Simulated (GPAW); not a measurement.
# YHg (Pm-3m) in GPAW: settings compared

One crystal, YHg, is run at these levels: PBE, LDA, PBEsol; tasks: single point, relaxation of cell and atoms.

Everything below comes from runs of GPAW 26.7.0. Logs are shortened: lines on timing, memory, paths and dates and some standing lists are left out, and cuts for length are marked. The log counts tension as positive stress, the text compression.

## Step 1: The structure

Symmetry: Pm-3m, No. 221, cubic system. The conventional cell has a = 3.680 Å, b = 3.680 Å, c = 3.680 Å, α = 90.00°, β = 90.00°, γ = 90.00°. Around Hg (site symmetry m-3m) lie 8 Y at 3.19 Å. Y (site symmetry m-3m) is surrounded by 8 Hg at 3.19 Å.

## Step 2: Single point, PBE

run.py reads:

```python
from ase.dft.bandgap import bandgap
from ase.io import read, write
from ase.units import GPa
from gpaw import GPAW, PW

atoms = read('POSCAR')

calc = GPAW(mode=PW(600),
            xc='PBE',
            kpts={'size': (7, 7, 7), 'gamma': True},
            occupations={'name': 'fermi-dirac', 'width': 0.05},
            nbands=22,
            convergence={'density': 1e-05, 'energy': 1e-05},
            maxiter=150,
            txt='gpaw.txt')
atoms.calc = calc
energy = atoms.get_potential_energy()
forces = atoms.get_forces()
stress = atoms.get_stress()
calc.write('gs.gpw')
write('result.traj', atoms)
print(f'Energy: {energy:.6f} eV')
print('Forces (eV/A):')
print(forces.round(4))
print('Stress (GPa):', (stress / GPa).round(3))
print('Fermi level:', round(calc.get_fermi_level(), 4), 'eV')
print(f'Gap: {bandgap(calc)[0]:.4f} eV, direct: {bandgap(calc, direct=True)[0]:.4f} eV')
```

POSCAR reads:

```
YHg
1.0
    3.6800000000      0.0000000000      0.0000000000
    0.0000000000      3.6800000000      0.0000000000
    0.0000000000      0.0000000000      3.6800000000
Hg Y
1 1
Direct
    0.0000000000      0.0000000000      0.0000000000
    0.5000000000      0.5000000000      0.5000000000
```

Potentials or basis: GPAW PAW data sets (gpaw-data 1.2.1), pw.

On the command line:

```sh
$ OMP_NUM_THREADS=1 python run.py
```

gpaw.txt:

```text
__  _  _
 | _ |_)|_||  |
 |__||  | ||/\| - 26.7.0

Input parameters:
  mode=PW(ecut=600.0),
  convergence={'density': 1e-05, 'energy': 1e-05},
  kpts=MonkhorstPack(size=(7, 7, 7), gamma=True),
  maxiter=150,
  nbands=22,
  occupations=Occupations(name='fermi-dirac', width=0.05),
  xc=XC(name='PBE')

Diagonalizing LCAO Hamiltonian
Converting LCAO to pw mode
   .--------.
  /|        |
 * |        |
 | |        |
 | |  Y     |
 | .--------.
 |/        /
 Hg-------*

Atoms  # Å, Bohr magnetons
|   | symbol |        x |        y |        z |    initial magnetic moments |
|---|--------|----------|----------|----------|-----------------------------|
| 0 |     Hg | 0.000000 | 0.000000 | 0.000000 | ( 0.0000,  0.0000,  0.0000) |
| 1 |      Y | 1.840000 | 1.840000 | 1.840000 | ( 0.0000,  0.0000,  0.0000) |

Unit cell  # Å
| periodic |        x |        y |        z |  lengths |    angles |
|----------|----------|----------|----------|----------|-----------|
|      yes | 3.680000 | 0.000000 | 0.000000 | 3.680000 | 90.000000 |
|      yes | 0.000000 | 3.680000 | 0.000000 | 3.680000 | 90.000000 |
|      yes | 0.000000 | 0.000000 | 3.680000 | 3.680000 | 90.000000 |

Number of symmetries: 48
Symmetry operations  # r_c * U_cc + t_c -> r_c
|    | kind |            matrix            |
|----|------|------------------------------|
|  0 |  E   |  1, 0, 0,  0, 1, 0,  0, 0, 1 |
|  1 |  σ   |  1, 0, 0,  0, 1, 0,  0, 0,-1 |
|  2 |  σ   |  1, 0, 0,  0, 0, 1,  0, 1, 0 |
|  3 |  C4  |  1, 0, 0,  0, 0, 1,  0,-1, 0 |
|  4 |  C4  |  1, 0, 0,  0, 0,-1,  0, 1, 0 |
|  5 |  σ   |  1, 0, 0,  0, 0,-1,  0,-1, 0 |
|  6 |  σ   |  1, 0, 0,  0,-1, 0,  0, 0, 1 |
|  7 |  C2  |  1, 0, 0,  0,-1, 0,  0, 0,-1 |
|  8 |  σ   |  0, 1, 0,  1, 0, 0,  0, 0, 1 |
|  9 |  C2  |  0, 1, 0,  1, 0, 0,  0, 0,-1 |
| 10 |  C3  |  0, 1, 0,  0, 0, 1,  1, 0, 0 |
| 11 |  S6  |  0, 1, 0,  0, 0, 1, -1, 0, 0 |
| 12 |  S6  |  0, 1, 0,  0, 0,-1,  1, 0, 0 |
| 13 |  C3  |  0, 1, 0,  0, 0,-1, -1, 0, 0 |
| 14 |  C4  |  0, 1, 0, -1, 0, 0,  0, 0, 1 |
| 15 |  S4  |  0, 1, 0, -1, 0, 0,  0, 0,-1 |
| 16 |  C3  |  0, 0, 1,  1, 0, 0,  0, 1, 0 |
| 17 |  S6  |  0, 0, 1,  1, 0, 0,  0,-1, 0 |
| 18 |  σ   |  0, 0, 1,  0, 1, 0,  1, 0, 0 |
| 19 |  C4  |  0, 0, 1,  0, 1, 0, -1, 0, 0 |
| 20 |  C2  |  0, 0, 1,  0,-1, 0,  1, 0, 0 |
| 21 |  S4  |  0, 0, 1,  0,-1, 0, -1, 0, 0 |
| 22 |  S6  |  0, 0, 1, -1, 0, 0,  0, 1, 0 |
| 23 |  C3  |  0, 0, 1, -1, 0, 0,  0,-1, 0 |
| 24 |  S6  |  0, 0,-1,  1, 0, 0,  0, 1, 0 |
| 25 |  C3  |  0, 0,-1,  1, 0, 0,  0,-1, 0 |
| 26 |  C4  |  0, 0,-1,  0, 1, 0,  1, 0, 0 |
| 27 |  σ   |  0, 0,-1,  0, 1, 0, -1, 0, 0 |
| 28 |  S4  |  0, 0,-1,  0,-1, 0,  1, 0, 0 |
| 29 |  C2  |  0, 0,-1,  0,-1, 0, -1, 0, 0 |
| 30 |  C3  |  0, 0,-1, -1, 0, 0,  0, 1, 0 |
| 31 |  S6  |  0, 0,-1, -1, 0, 0,  0,-1, 0 |
| 32 |  C4  |  0,-1, 0,  1, 0, 0,  0, 0, 1 |
| 33 |  S4  |  0,-1, 0,  1, 0, 0,  0, 0,-1 |
| 34 |  S6  |  0,-1, 0,  0, 0, 1,  1, 0, 0 |
| 35 |  C3  |  0,-1, 0,  0, 0, 1, -1, 0, 0 |
| 36 |  C3  |  0,-1, 0,  0, 0,-1,  1, 0, 0 |
| 37 |  S6  |  0,-1, 0,  0, 0,-1, -1, 0, 0 |
| 38 |  σ   |  0,-1, 0, -1, 0, 0,  0, 0, 1 |
| 39 |  C2  |  0,-1, 0, -1, 0, 0,  0, 0,-1 |
| 40 |  σ   | -1, 0, 0,  0, 1, 0,  0, 0, 1 |
| 41 |  C2  | -1, 0, 0,  0, 1, 0,  0, 0,-1 |
| 42 |  C2  | -1, 0, 0,  0, 0, 1,  0, 1, 0 |
| 43 |  S4  | -1, 0, 0,  0, 0, 1,  0,-1, 0 |
| 44 |  S4  | -1, 0, 0,  0, 0,-1,  0, 1, 0 |
| 45 |  C2  | -1, 0, 0,  0, 0,-1,  0,-1, 0 |
| 46 |  C2  | -1, 0, 0,  0,-1, 0,  0, 0, 1 |
| 47 |  i   | -1, 0, 0,  0,-1, 0,  0, 0,-1 |

BZ-sampling:
  Number of BZ points: 343
  Number of IBZ points: 20

  Monkhorst-Pack size: [7, 7, 7]
  Monkhorst-Pack shift: [0, 0, 0]

K-points  # in reciprocal-cell coordinates
|     |                                coordinates |     weight |
|-----|--------------------------------------------|------------|
|   0 | (  0.00000000,   0.00000000,   0.00000000) | 0.00291545 |
|   1 | (  0.14285714,   0.00000000,   0.00000000) | 0.01749271 |
|   2 | (  0.14285714,   0.14285714,   0.00000000) | 0.03498542 |
|   3 | (  0.14285714,   0.14285714,   0.14285714) | 0.02332362 |
|   4 | (  0.28571429,   0.00000000,   0.00000000) | 0.01749271 |
|   5 | (  0.28571429,   0.14285714,   0.00000000) | 0.06997085 |
|   6 | (  0.28571429,   0.14285714,   0.14285714) | 0.06997085 |
|   7 | (  0.28571429,   0.28571429,   0.00000000) | 0.03498542 |
|   8 | (  0.28571429,   0.28571429,   0.14285714) | 0.06997085 |
|   9 | (  0.28571429,   0.28571429,   0.28571429) | 0.02332362 |
| ... |                                            |            |
|  19 | (  0.42857143,   0.42857143,   0.42857143) | 0.02332362 |

Plane wave coefficients: 1743
Cutoff: 600.0 eV

Spin-components: 1 (collinear spins)
Bands:           22
Projectors:      12
Spin-degeneracy: 2
Datatype:        complex128

Parallelization:
  kpt:    1
  domain: 1
  band:   1

Density:
  Valence electrons: 29.0
  Components: 1
  Grid points: [21 21 21]
  Charge: 0.0  # |e|

Potential:
  Grid points: [21 21 21]

species:
  Hg:
    name:    Mercury
    Z:       80.0
    valence: 18
    core:    62
    charge:  0.0  # [|e|]
    compensation charges:
      type: gauss
      rc: 0.41  # [Å]
      lmax: 2
    cutoffs:
      filter: 2.17  # [Å]
      core: 2.06  # [Å]
    projectors
    | kind |    occ | energy [eV] | rcut [Å] |
    |------|--------|-------------|----------|
    |   6s |  2.000 |      -6.783 |    1.307 |
    |   5p |  6.000 |     -66.572 |    1.291 |
    |   6p |  0.000 |      -1.056 |    1.291 |
    |   5d | 10.000 |      -9.891 |    1.302 |
    |    s |        |      20.429 |    1.307 |
    |    d |        |      17.320 |    1.302 |

    Using partial waves for Hg as LCAO basis

  Y:
    name:    Yttrium
    Z:       39.0
    valence: 11
    core:    28
    charge:  0.0  # [|e|]
    compensation charges:
      type: gauss
      rc: 0.40  # [Å]
      lmax: 2
    cutoffs:
      filter: 2.39  # [Å]
      core: 1.70  # [Å]
    projectors
    | kind |    occ | energy [eV] | rcut [Å] |
    |------|--------|-------------|----------|
    |   4s |  2.000 |     -47.973 |    1.328 |
    |   5s |  2.000 |      -4.101 |    1.328 |
    |   4p |  6.000 |     -27.921 |    1.318 |
    |   5p |  0.000 |      -1.441 |    1.318 |
    |   4d |  1.000 |      -2.517 |    1.286 |
    |    d |        |      24.695 |    1.286 |

    Using partial waves for Y as LCAO basis

Reference energy: -625247.162660  # eV

eigensolver:
  PPCG
  Converge bands: occupied
  niter=2

density mixing:
  MSR1-Mixer
  Pratt-step length: 0.05
  Maximum mixing coefficient: 0.75
  Old densities: 10
  SVD Regularization: 0.005
  Good broyden scale: 1.0
  Trust region scale: 1.0
  Backstep threshold: 4.0
  History deletion threshold: 6.0
  Fourier metric: weight=20.0, sigma=0.015

occupation numbers:
  Fermi-Dirac:
    width: 0.0500  # eV

poisson solver:
  ecut: 4800.0  # eV

xc functional:
  name: PBE with 2 nearest neighbor stencil

convergence criteria:
- Maximum integral of absolute [dens]ity change: 1e-05 electrons / valence electron
- Maximum [total energy] change in last 3 cyles: 1e-05 eV / valence electron
- Maximum integral of absolute [eigenst]ate change: 4e-08 eV^2 / valence electron
maximum number of iterations: 150

SCF iterations
|iter     | |      energy | eigst |  dens |
|---------|-|-------------|-------|-------|
|iter:   1| |   -7.056399 | -0.05 |       |
|iter:   2| |   -6.947868 | -2.32 | -1.34 |
|iter:   3| |   -6.645525 | -1.91 | -1.38 |
|iter:   4| |   -6.656979 | -2.90 | -1.88 |
|iter:   5| |   -6.668312 | -2.83 | -2.16 |
|iter:   6| |   -6.668667 | -3.81 | -2.95 |
|iter:   7| |   -6.668723 | -4.93 | -3.57 |
|iter:   8| |   -6.668725c| -5.01 | -3.86 |
|iter:   9| |   -6.668726c| -6.30 | -4.73 |
|iter:  10| |   -6.668727c| -7.35 | -5.10c|
|iter:  11| |   -6.668727c| -7.68c| -5.58c|

Converged in 11 steps
Energy contributions relative to reference atoms: (reference = -625247.162660)

Energy contributions:
  Kinetic:          14.359292
  Coulomb:          -9.811784
  Zero:             -2.191001
  External:          0.000000
  Xc:               -9.019104
  Entropy:          -0.012262
  Spinorbit:         0.000000
  ----------------------------
  Free energy:      -6.674858
  Extrapolated:     -6.668727

dipole moment: (-12.983569, -12.983569, -12.983569)  # |e|*Ang

Fermi level: 8.364
Eigenvalues  # (at kpt = [0.000, 0.000, 0.000])
| band index |      eig [eV] | occ [0-2] |
|------------|---------------|-----------|
|          0 |       -55.620 |     2.000 |
|        ... |               |           |
|          5 |       -14.741 |     2.000 |
|          6 |       -14.741 |     2.000 |
|          7 |         0.469 |     2.000 |
|          8 |         0.492 |     2.000 |
|          9 |         0.492 |     2.000 |
|         10 |         1.077 |     2.000 |
|         11 |         1.077 |     2.000 |
|         12 |         1.077 |     2.000 |
|         13 |         8.625 |     0.011 |
|         14 |         8.625 |     0.011 |
|         15 |        12.161 |     0.000 |
|         16 |        12.161 |     0.000 |
|         17 |        12.161 |     0.000 |
|         18 |        12.836 |     0.000 |
|         19 |        12.836 |     0.000 |
|         20 |        12.836 |     0.000 |
|         21 |        16.377 |     0.000 |

No gap
No difference between direct/indirect transitions

Forces  # eV/Ang
|       x |       y |        z |
|---------|---------|----------|
| 0.00000 | 0.00000 |  0.00000 |  # Hg   0
| 0.00000 | 0.00000 | -0.00000 |  # Y    1

Stress tensor  # eV/Ang^3
|         x |         y |         z |
|-----------|-----------|-----------|
| -0.018194 |  0.000000 |  0.000000 |
|  0.000000 | -0.018194 |  0.000000 |
|  0.000000 |  0.000000 | -0.018194 |

# Writing to gs.gpw (mode='')
```

Wall time 14 s (1 thread of Arm Neoverse V2, shared host); peak memory 0.16 GiB.

What came out:

```
Free energy            : -6.6749 eV
Pressure               : 2.9 GPa
Band gap on the k mesh : none (metal or under the smearing width)
```

Caveat: the density grid can change from cell to cell, which puts small steps into energies and stress. Spin-orbit coupling is left out, which matters for the levels of Hg.

(Continued in part 2 of 2.)
